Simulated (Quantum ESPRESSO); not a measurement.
A calculation with Quantum ESPRESSO 7.5 of LaC2 (native input, structure typed inline):

Contents of pw.in:

```
&CONTROL
  calculation = 'scf'
  prefix = 'pwscf'
  outdir = './tmp'
  pseudo_dir = './pseudo'
  tprnfor = .true.
  tstress = .true.
  disk_io = 'low'
/
&SYSTEM
  ibrav = 0
  celldm(1) = 8
  nat = 3
  ntyp = 2
  ecutwfc = 45
  ecutrho = 360
  nbnd = 16
  occupations = 'smearing'
  smearing = 'fd'
  degauss = 0.00367493
/
&ELECTRONS
  conv_thr = 6d-10
  electron_maxstep = 120
  mixing_beta = 0.5
/
ATOMIC_SPECIES
La   138.9055 la_pbesol_v1.uspp.F.UPF
C     12.0110 c_pbesol_v1.2.uspp.F.UPF
CELL_PARAMETERS alat
 -0.4646364108924   0.4646364108924   0.7762050056900
  0.4646364108924  -0.4646364108924   0.7762050056900
  0.4646364108924   0.4646364108924  -0.7762050056900
ATOMIC_POSITIONS crystal
La     0.0000000000    0.0000000000    0.0000000000
C      0.5970000000    0.5970000000    0.0000000000
C      0.4030000000    0.4030000000    0.0000000000
K_POINTS automatic
10 10 10 0 0 0
```

Contents of pp_density.in:

```
&INPUTPP
  prefix = 'pwscf'
  outdir = './tmp'
  filplot = 'density.dat'
  plot_num = 0
/
&PLOT
  nfile = 1
  filepp(1) = 'density.dat'
  iflag = 3
  output_format = 6
  fileout = 'density.cube'
/
```

File pp_potential.in:

```
&INPUTPP
  prefix = 'pwscf'
  outdir = './tmp'
  filplot = 'potential.dat'
  plot_num = 11
/
&PLOT
  nfile = 1
  filepp(1) = 'potential.dat'
  iflag = 3
  output_format = 6
  fileout = 'potential.cube'
/
```

Potentials or basis: GBRV 1.5 PBEsol.

Run with:

```console
$ OMP_NUM_THREADS=1 mpirun -n 2 pw.x -nk 2 -in pw.in > pw.out
$ OMP_NUM_THREADS=1 mpirun -n 1 pp.x -in pp_density.in > pp_density.out
$ OMP_NUM_THREADS=1 mpirun -n 1 pp.x -in pp_potential.in > pp_potential.out
```

**Question.** Write the same calculation in another form: ASE script, Cartesian positions.

**Answer.** As run:

File run.py:

```python
import numpy as np
from ase.calculators.espresso import Espresso, EspressoProfile
from ase.io import read

atoms = read('LaC2.xyz')

input_data = {
    'control': {'calculation': 'scf', 'prefix': 'pwscf', 'outdir': './tmp', 'tprnfor': True, 'tstress': True, 'disk_io': 'nowf'},
    'system': {'ecutwfc': 45.0, 'ecutrho': 360.0, 'nbnd': 16, 'occupations': 'smearing', 'smearing': 'fd', 'degauss': 0.00367493},
    'electrons': {'conv_thr': 6e-10, 'electron_maxstep': 120, 'mixing_beta': 0.5},
}
pseudopotentials = {'C': 'c_pbesol_v1.2.uspp.F.UPF', 'La': 'la_pbesol_v1.uspp.F.UPF'}
profile = EspressoProfile(command='mpirun -n 2 pw.x -nk 2', pseudo_dir='pseudo')
dft = Espresso(profile=profile, input_data=input_data, pseudopotentials=pseudopotentials, kpts=(10, 10, 10), koffset=(0, 0, 0))
atoms.calc = dft

print(f'energy {atoms.get_potential_energy():.8f} eV')
print('forces (eV/A)')
print(np.round(atoms.get_forces(), 6))
print('stress (eV/A^3, Voigt)')
print(np.round(atoms.get_stress(), 8))
print(f'Fermi level {dft.get_fermi_level():.4f} eV')
```

The input LaC2.xyz:

```xyz
3
Lattice="-1.9670000000 1.9670000000 3.2860000000 1.9670000000 -1.9670000000 3.2860000000 1.9670000000 1.9670000000 -3.2860000000" Properties=species:S:1:pos:R:3 pbc="T T T"
La     0.0000000000      0.0000000000      0.0000000000
C      0.0000000000      0.0000000000      3.9234840000
C      0.0000000000      0.0000000000      2.6485160000
```

Potentials or basis: GBRV 1.5 PBEsol.

Command:

```sh
$ OMP_NUM_THREADS=1 python run.py
```

Both were run:

|  | native input, structure typed inline | ASE script, Cartesian positions |
| --- | --- | --- |
| Pressure | -0.8 GPa | -0.8 GPa |
| Largest force | 1.524 eV/Å | 1.524 eV/Å |
| Band gap on the k mesh | none (metal or under the smearing width) | none (metal or under the smearing width) |

Keys that steer only the numerical path or the files written may differ.

Caveat: forces of over 1 eV/Å show positions far from the minimum, so gaps and moduli don't describe the material at rest.

Run times: of two timed runs behind this (PBEsol single point; inputs of 3 atoms), the shorter took 39 s of wall time and the longer 42 s, on 2 MPI ranks of Arm Neoverse V2. The hosts were shared with other jobs, which can slow a run.
